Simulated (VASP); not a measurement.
# InP (F222) in VASP: a series of runs, part 2 of 2

VASP 6.6.1.

**3. Single point, PBE (strain +0.0250 x Voigt [1, -1, 0, 0, 0, 0], atoms carried along)**

Contents of INCAR:

```
PREC     = Accurate       # precision mode
ENCUT    = 520            # plane-wave cutoff, eV
EDIFF    = 1E-6           # SCF threshold, eV
ISMEAR   = 0              # smearing method
SIGMA    = 0.05           # smearing width, eV
LREAL    = F              # projectors in reciprocal space
LASPH    = T              # aspherical terms in the spheres
NELM     = 80             # most SCF steps
ALGO     = Normal         # electronic algorithm
ISIF     = 2              # what is computed and relaxed
LWAVE    = F              # write WAVECAR
LCHARG   = F              # write CHGCAR
GGA      = PE             # functional
NBANDS   = 16             # bands
```

Contents of KPOINTS:

```
Automatic mesh
0
Gamma
  8 8 8
```

Contents of POSCAR:

```
InP
1.0
    0.0000000000      2.8572375000      2.9305000000
    3.0037625000      0.0000000000      2.9305000000
    3.0037625000      2.8572375000      0.0000000000
In P
1 1
Direct
    0.0000000000      0.0000000000      0.0000000000
    0.7500000000      0.7500000000      0.7500000000
```

Potentials or basis: VASP PAW PBE potentials, release 64 (In_d, P).

Started as:

```console
$ cat potpaw_PBE.64/In_d/POTCAR potpaw_PBE.64/P/POTCAR > POTCAR
$ mpirun -np 1 vasp_std > vasp.out
```

OUTCAR:

```text
PREC = Accurate
   ENCUT = 520
   EDIFF = 1E-6
   ISMEAR = 0
   LREAL = F
   LASPH = T
   NELM = 80
   ISIF = 2
   GGA = PE

 ion  position               nearest neighbor table
   1  0.000  0.000  0.000-   2 2.54   2 2.54   2 2.54   2 2.54
   2  0.750  0.750  0.750-   1 2.54   1 2.54   1 2.54   1 2.54

  LATTYP: Found a face centered orthorhombic cell.
 ALAT       =     5.7144750000
 B/A-ratio  =     1.0256410256
 C/A-ratio  =     1.0512820513

  Lattice vectors:

 A1 = (  -3.0037625000,   0.0000000000,  -2.9305000000)
 A2 = (  -3.0037625000,   2.8572375000,   0.0000000000)
 A3 = (   0.0000000000,   2.8572375000,  -2.9305000000)

Analysis of symmetry for initial positions (statically):
=====================================================================
 Subroutine PRICEL returns:
 Original cell was already a primitive cell.

 Routine SETGRP: Setting up the symmetry group for a
 face centered orthorhombic supercell.

 Subroutine GETGRP returns: Found  4 space group operations
 (whereof  4 operations were pure point group operations)
[... 162 lines left out ...]

  energy without entropy =       -8.37232113  energy(sigma->0) =       -8.37232113

 E-fermi :   5.5560     XC(G=0):  -9.2880

 val. band max:        5.3076290658   @ k =   0.0000   0.0000   0.0000
 cond. band min:       5.9013084931   @ k =   0.0000   0.0000   0.0000
 fundamental gap:      0.5936794273
 Fermi energy:         5.5559893685

 k-point     1 :       0.0000    0.0000    0.0000
  band No.  band energies     occupation
      1      -9.0037      2.00000
      2      -8.9919      2.00000
      3      -8.9815      2.00000
      4      -8.8440      2.00000
      5      -8.8388      2.00000
      6      -6.3213      2.00000
[... 433 lines left out ...]
      3      -8.9489      2.00000
      4      -8.8551      2.00000
      5      -8.8189      2.00000
      6      -5.0430      2.00000
[... 8 lines left out ...]
     15      15.1797      0.00000
     16      15.4190      0.00000

 [... further k-points ...]

------------------------ aborting loop because EDIFF is reached ----------------------------------------

  FORCE on cell =-STRESS in cart. coord.  units (eV):
  Direction    XX          YY          ZZ          XY          YZ          ZX
  --------------------------------------------------------------------------------------
  -------------------------------------------------------------------------------------
  Total        0.6975795      1.3239083      1.0576072      0.0000000      0.0000000      0.0000000
  in kB       22.2188031     42.1681791     33.6861452      0.0000000      0.0000000      0.0000000
  external PRESSURE =      32.6910425 kB  Pullay stress =       0.0000000 kB

 VOLUME and BASIS-vectors are now :
 -----------------------------------------------------------------------------
  energy-cutoff  :      520.00
  volume of cell :       50.30
      direct lattice vectors                 reciprocal lattice vectors
     0.000000000  2.857237500  2.930500000    -0.166457901  0.174994203  0.170619348
     3.003762500  0.000000000  2.930500000     0.166457901 -0.174994203  0.170619348
     3.003762500  2.857237500  0.000000000     0.166457901  0.174994203 -0.170619348

 POSITION                                       TOTAL-FORCE (eV/Angst)
 -----------------------------------------------------------------------------------
      0.00000      0.00000      0.00000         0.000000     -0.000000     -0.000000
      4.50564      4.28586      4.39575        -0.000000      0.000000      0.000000
 -----------------------------------------------------------------------------------
    total drift:                               -0.000002     -0.000003     -0.000003

  FREE ENERGIE OF THE ION-ELECTRON SYSTEM (eV)
  ---------------------------------------------------
  free  energy   TOTEN  =        -8.3723211264 eV

  energy  without entropy=       -8.3723211264  energy(sigma->0) =       -8.37232113
```

OSZICAR:

```text
N       E                     dE             d eps       ncg     rms          rms(c)
DAV:   1     0.113487908757E+03    0.11349E+03   -0.84048E+03  3048   0.126E+03
DAV:   2    -0.104570392963E+01   -0.11453E+03   -0.10977E+03  3352   0.303E+02
DAV:   3    -0.858935979490E+01   -0.75437E+01   -0.75086E+01  4064   0.756E+01
DAV:   4    -0.878569601022E+01   -0.19634E+00   -0.19628E+00  3872   0.131E+01
DAV:   5    -0.879574612320E+01   -0.10050E-01   -0.10050E-01  4600   0.257E+00    0.569E+00
DAV:   6    -0.840064100159E+01    0.39511E+00   -0.62261E-01  4872   0.129E+01    0.342E+00
DAV:   7    -0.837115534440E+01    0.29486E-01   -0.16363E-01  4456   0.322E+00    0.126E+00
DAV:   8    -0.837149094159E+01   -0.33560E-03   -0.15776E-02  3872   0.149E+00    0.329E-01
DAV:   9    -0.837210368780E+01   -0.61275E-03   -0.13260E-03  4072   0.394E-01    0.156E-01
DAV:  10    -0.837224699475E+01   -0.14331E-03   -0.24605E-04  4720   0.206E-01    0.104E-01
DAV:  11    -0.837232161849E+01   -0.74624E-04   -0.11299E-04  3792   0.927E-02    0.430E-02
DAV:  12    -0.837232112644E+01    0.49206E-06   -0.80804E-06  3712   0.295E-02
   1 F= -.83723211E+01 E0= -.83723211E+01  d E =-.106101E-14
```

Run time: 38 s. Hardware: 1 thread of Intel Xeon Platinum 8488C (Sapphire Rapids), shared host; peak memory 0.22 GiB.

What came out:

- Free energy: -8.3723 eV
- Pressure: 3.3 GPa
- Band gap on the k mesh: 0.59 eV, direct

Stress tensor (GPa, compression positive):
```
2.22 0.00 0.00
0.00 4.22 0.00
0.00 0.00 3.37
```

Caveat: spin-orbit coupling is left out, which moves the levels of the heavy elements.

**4. Single point, PBE (strain +0.0625 x Voigt [1, -1, 0, 0, 0, 0], atoms carried along)**

Contents of INCAR:

```
ALGO = Fast
EDIFF = 1E-6
ENCUT = 520
GGA = PE
ISIF = 2
ISMEAR = 0
LASPH = T
LCHARG = T
LELF = T
LREAL = F
LVHAR = T
LWAVE = F
NBANDS = 16
NELM = 60
PREC = Accurate
SIGMA = 0.05
```

Contents of KPOINTS:

```
k-points
0
Gamma
  8 8 8
```

Contents of POSCAR:

```
InP
1.0
    0.0000000000      2.7473437500      2.9305000000
    3.1136562500      0.0000000000      2.9305000000
    3.1136562500      2.7473437500      0.0000000000
In P
1 1
Direct
    0.0000000000      0.0000000000      0.0000000000
    0.7500000000      0.7500000000      0.7500000000
```

Started as:

```console
$ cat potpaw_PBE.64/In_d/POTCAR potpaw_PBE.64/P/POTCAR > POTCAR
$ mpirun -np 1 vasp_std > vasp.out
```

Run time: 49 s. Hardware: 1 thread of Intel Xeon Platinum 8488C (Sapphire Rapids), shared host; peak memory 0.22 GiB.

It converged, with:

```
Free energy            : -8.3280 eV
Pressure               : 3.3 GPa
Band gap on the k mesh : 0.41 eV, direct
```

Stress tensor (GPa, compression positive):
```
0.52 0.00 0.00
0.00 5.53 0.00
0.00 0.00 3.96
```

Levels at points of the mesh, in eV from the valence-band top:
| k point | band 6 | band 7 | band 8 | band 9 | band 10 | band 11 | band 12 | band 13 |
| --- | --- | --- | --- | --- | --- | --- | --- | --- |
| (0.00, 0.00, 0.00) | -11.78 | -0.59 | -0.21 | 0.00 | 0.41 | 3.81 | 3.90 | 4.00 |
| (0.50, 0.00, 0.00) | -10.04 | -5.99 | -1.58 | -0.88 | 1.08 | 4.29 | 5.05 | 6.93 |
| (0.50, 0.50, 0.00) | -9.40 | -6.00 | -2.57 | -2.51 | 1.51 | 2.05 | 8.54 | 8.80 |
| (0.50, 0.00, 0.50) | -9.18 | -5.61 | -2.92 | -2.90 | 1.20 | 1.45 | 8.97 | 9.24 |
| (0.00, 0.50, 0.50) | -9.62 | -6.39 | -2.22 | -2.18 | 1.88 | 2.58 | 8.31 | 9.06 |

Caveat: spin-orbit coupling is left out, which moves the levels of the heavy elements.

**5. The runs side by side**

| cell | gap on the mesh (eV) | pressure (GPa) |
| --- | --- | --- |
| strain +0.0875 x Voigt [1, -1, 0, 0, 0, 0], atoms carried along | 0.28 | 3.2 |
| strain +0.0250 x Voigt [1, -1, 0, 0, 0, 0], atoms carried along | 0.59 | 3.3 |
| strain +0.0625 x Voigt [1, -1, 0, 0, 0, 0], atoms carried along | 0.41 | 3.3 |

Alike in all rows: task single point; level PBE; potentials or basis VASP PAW PBE potentials, release 64 (In_d, P); no spin polarisation; k mesh 8 × 8 × 8; cutoff (eV) 520; smearing gaussian 0.05 eV.

Caveats: spin-orbit coupling is left out, which moves the levels of the heavy elements.

Absolute energies hang on the potentials; compare differences alone.
